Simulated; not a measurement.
**How much do the gradients of NaZnSO₄F depend on the method?**

Cell: a computed structure from the Materials Project (it need not be an observed phase), atoms as given.

```cif
data_NaZnSO4F
_symmetry_space_group_name_H-M 'C2/c'
_symmetry_Int_Tables_number 15
_cell_length_a 6.8275
_cell_length_b 8.6854
_cell_length_c 7.2457
_cell_angle_alpha 90.000
_cell_angle_beta 113.772
_cell_angle_gamma 90.000
loop_
_atom_site_label
_atom_site_type_symbol
_atom_site_symmetry_multiplicity
_atom_site_Wyckoff_symbol
_atom_site_fract_x
_atom_site_fract_y
_atom_site_fract_z
Na Na 4 e 0.5000 0.1634 0.2500
Zn Zn 4 a 0.0000 0.0000 0.0000
S S 4 e 0.5000 0.8204 0.2500
O7 O 8 f 0.6007 0.7218 0.1422
O11 O 8 f 0.3355 0.9223 0.1010
F F 4 e 0.5000 0.4143 0.2500
```

One atom of each set is listed; the run and its k-mesh use a cell of 16 atoms with edges of 5.52, 5.52, 7.25 Å.

First run. All values are calculated (DFT, PBE, plane waves and PAW, scalar-relativistic, 420 eV cutoff, Γ-centred 5×5×4 k-points, Fermi–Dirac smearing 0.02 eV), not measured.

| site | V_zz (10²¹ V/m²) | η |
| --- | --- | --- |
| Na | -1.55 | 0.68 |
| Zn | -5.60 | 0.67 |
| S | 0.47 | 0.37 |
| O7 | 14.38 | 0.14 |
| O11 | 14.56 | 0.10 |
| F | 10.63 | 0.48 |

Second run. The same atoms and settings, except that the functional is r2SCAN and the cutoff is 500 eV.

Question: What does the second run give?

Answer: 

```csv
site,V_zz,η,change of V_zz
Na,-1.61,0.71,-0.06
Zn,-5.68,0.66,-0.08
S,0.47,0.43,0.00
O7,14.82,0.12,+0.44
O11,14.99,0.09,+0.43
F,10.09,0.46,-0.54
```

The largest change of V_zz is on F, from 10.63 to 10.09. In per cent, |V_zz| changes by +4 on Na, +1 on Zn, +3 on O, -5 on F (all sites that start above 0.5).

For the second run: At this cell the r2SCAN pressure is -5 GPa, so with r2SCAN the cell would shrink if it were relaxed. The entry's cell may itself be off. The largest force is 0.4 eV/Å, so the atoms aren't at the calculated equilibrium and relaxing them would move these values. With these PAW files V_zz is typically within 2 to 3 % of all-electron values, but misses above 10 % occur on Zn.

Of two timed runs behind this (inputs of 16 atoms), the shorter took 25 s of wall time and the longer 52 s, on one thread of Intel Xeon Platinum 8488C (Sapphire Rapids). Launch command: `dft run input.yaml --threads 1 --pin off --max-ram 2560MiB --backend cpu --events-out ev --progress --plain --runs-dir out`. The hosts were shared with other jobs. The program was a development build.
